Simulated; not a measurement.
Set up this calculation, as the native input.

* Task: single point
* Functional: PBE
* Potentials or basis: built-in PAW
* Cutoff: 420 eV (not typed: the program's choice for these potentials)
* k mesh: 10 × 10 × 10
* Occupations: fermi-dirac, width 0.05 eV
* Spin: collinear spin, program default start
* Fixed moment: 0 μB

Crystal: VH.

```xyz
2
Lattice="0.0000 1.9638 1.9638 1.9638 0.0000 1.9638 1.9638 1.9638 0.0000" Properties=species:S:1:pos:R:3 pbc="T T T"
V     0.0000    0.0000    0.0000
H     1.9638    1.9638    1.9638
```

The cell comes from a database or a generator and needn't be the stable form of this composition.

These files were run (other wordings do the same):

input.yaml

```yaml
crystal:
  lattice:
    - [0.0, 1.96375358, 1.96375358]
    - [1.96375358, 0.0, 1.96375358]
    - [1.96375358, 1.96375358, 0.0]
  atoms:
    - { symbol: V, position: [0.0, 0.0, 0.0] }
    - { symbol: H, position: [0.5, 0.5, 0.5] }
hamiltonian:
  xc: pbe
  pseudopotentials: { kind: paw }
magnetization:
  spin_polarized: true
  initial_magnetization: 0.0
  spin_locking: { lock_magnetization: hard }
kpoints:
  mp_grid: { grid: [10, 10, 10] }
scf:
  occupations: { method: fermi_dirac, width: 0.05 }
  lower_state_search: "off"
output:
  forces: true
  stress: true
  eigenvalues: true
```

Potentials or basis: built-in PAW.

Run with:

```sh
$ dft run input.yaml --threads 2 --pin off --max-ram 5632MiB --backend cpu --events-out ev --progress --plain --runs-dir out
```

It gave:

The pressure is 2.8 GPa, the net moment is 0.00 μB per cell and the absolute moment is 0.00 μB per cell.

Caveat: the total moment is fixed, so each spin has its own Fermi level; the thresholds are loose for stress.

Wall time 0.43 s on 2 threads of Arm Neoverse V2, on a shared host, peak memory 0.25 GiB.
